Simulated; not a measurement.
**Al2O3 (R3m), ideal shear of a crystal plane**

These are results of DFT LDA, scalar-relativistic, plane waves, PAW, not measurements. The runs took a 420 eV cutoff, a Γ-centred 9×9×2 mesh and Gaussian smearing (0.05 eV). No spin polarisation. Energies are free energies at this smearing, counted from the undisturbed cell; pressure is positive in compression.

Zero of the scan (relaxed at this level; this form isn't the usual structure):

```xyz
15
Lattice="-1.4941 -2.5879 0.0000 1.4941 -2.5879 0.0000 0.0000 0.0000 17.1539" Properties=species:S:1:pos:R:3 pbc="T T T"
Al    0.0000    0.0000    9.5654
Al    0.0000   -1.7252   15.2834
Al    0.0000   -3.4505    3.8474
Al    0.0000    0.0000    0.9822
Al    0.0000   -1.7252    6.7002
Al    0.0000   -3.4505   12.4182
O     0.0000    0.0000   12.3931
O     0.0000   -1.7252    0.9571
O     0.0000   -3.4505    6.6751
O     0.0000    0.0000    2.8903
O     0.0000   -1.7252    8.6083
O     0.0000   -3.4505   14.3262
O     0.0000    0.0000   16.1962
O     0.0000   -1.7252    4.7602
O     0.0000   -3.4505   10.4782
```

The cut lies on the cell's a–b face, a (0 0 -1) plane (indices in the standard cell, whose axes needn't be the Cartesian ones shown) of area 7.73 Å², between layers 1.91 Å apart. Vector c is tilted by f times 1·a + 0·b (length 2.988 Å) with the atoms' Cartesian places fixed: one unrelaxed fault a cell. The traction is dγ/du, the slope of γ against the slip u in Å. Some rows repeat others by symmetry and weren't run.

| f | γ (mJ/m²) | traction (GPa) |
| --- | --- | --- |
| 0.0000 | 0 | 0.0 |
| 0.1000 | 285 | 18.8 |
| 0.2000 | 1085 | 33.6 |
| 0.3000 | 2189 | 37.9 |
| 0.4000 | 3185 | 25.9 |
| 0.5000 | 3593 | 0.0 |
| 0.6000 | 3185 | -25.9 |
| 0.7000 | 2189 | -37.9 |
| 0.8000 | 1085 | -33.6 |
| 0.9000 | 285 | -18.8 |

**Question.** Read off the first barrier and the stress needed to climb it, and compare with Frenkel's sinusoid.

**Answer.** The first sampled maximum lies at f = 0.500, a slip of 1.49 Å, with γ ≈ 3593 mJ/m², which stands in for the unstable fault energy γ_us, and the steepest sampled slope before it is 37.9 GPa. A sinusoid γ = γ_us sin²(πu/λ) with its maximum there has λ = 2.99 Å and a largest slope πγ_us/λ = 37.8 GPa (1 mJ/m² per Å = 0.01 GPa). The stand-in is too high: the stress and forces give a traction of 38.5 GPa across the line at this point, so it is no saddle, and slip that bends off the line crosses lower.

**Question.** Is there a metastable fault on this line?

**Answer.** Apart from points where γ returns to about zero, no local minimum shows among the samples, so at this sampling the line offers no fault for a dislocation to split on; a fault can still lie off the line.

The cut is rigid; relaxing the faces lowers these energies and usually the stresses.

Cost: 6 runs of about 5.2 core-minutes in all, on Arm Neoverse V1 (shared hosts).